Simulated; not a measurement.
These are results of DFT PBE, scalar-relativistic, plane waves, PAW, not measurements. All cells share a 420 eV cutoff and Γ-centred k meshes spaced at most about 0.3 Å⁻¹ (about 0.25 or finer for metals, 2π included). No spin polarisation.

Temperature and zero-point effects are left out.

Question: Order these relaxed structures of SnP₃ by energy, lowest first, with the energy over the lowest of them.
A.

```
Sn P
1.0
     7.31745    0.00000    0.00000
    -3.65872    6.33710    0.00000
     0.00000    0.00000    3.30218
Sn P
2 6
Cartesian
  0.0000 4.2247 0.8255
  3.6587 2.1124 2.4766
  1.6015 0.9246 0.8255
  0.0000 1.8492 2.4766
  5.7160 0.9246 0.8255
  2.0573 5.4125 2.4766
  3.6587 4.4879 0.8255
  -2.0573 5.4125 2.4766
```

B.

```
Sn P
1.0
     3.72155    2.14864    3.60956
    -3.72155    2.14864    3.60956
     0.00000   -4.29728    3.60956
Sn P
2 6
Direct
  0.25365 0.25365 0.25365
  0.74635 0.74635 0.74635
  0.79834 0.25778 0.79834
  0.79834 0.79834 0.25778
  0.25778 0.79834 0.79834
  0.20166 0.74221 0.20166
  0.74221 0.20166 0.20166
  0.20166 0.20166 0.74221
```

C.

```
Sn P
1.0
    -1.88968    1.88968    5.21238
     1.88968   -1.88968    5.21238
     1.88968    1.88968   -5.21238
Sn P
1 3
Direct
  0.00000 0.00000 0.00000
  0.74168 0.74168 0.00000
  0.25832 0.25832 0.00000
  0.50000 0.50000 0.00000
```

Answer: B (0 meV/atom), C (238 meV/atom), A (329 meV/atom). Forms: B R-3m; C I4/mmm; A P6_3/mmc. Counting P atoms around Sn (those within 1.25 times the shortest such distance or 1.15 times the sum of covalent radii, 1.27 where that leaves under three; a plus sign parts nearer from farther groups): B has Sn 3+3; C has Sn 6; A has Sn 6. B holds P–P units of three or more atoms (shortest 2.24 Å) (bonds between like non-metal atoms; other contacts aren't counted). Origin: A and C, invented; B, reached from a cell as deposited in COD, among other starts.

In I4/mmm an odd number of electrons in the primitive cell allows no gap without spin; a larger cell or a magnetic state could open one. Cells relaxed within their symmetry can be saddle points. Some types were kept out of the candidates beforehand, so the set may lack a known form.
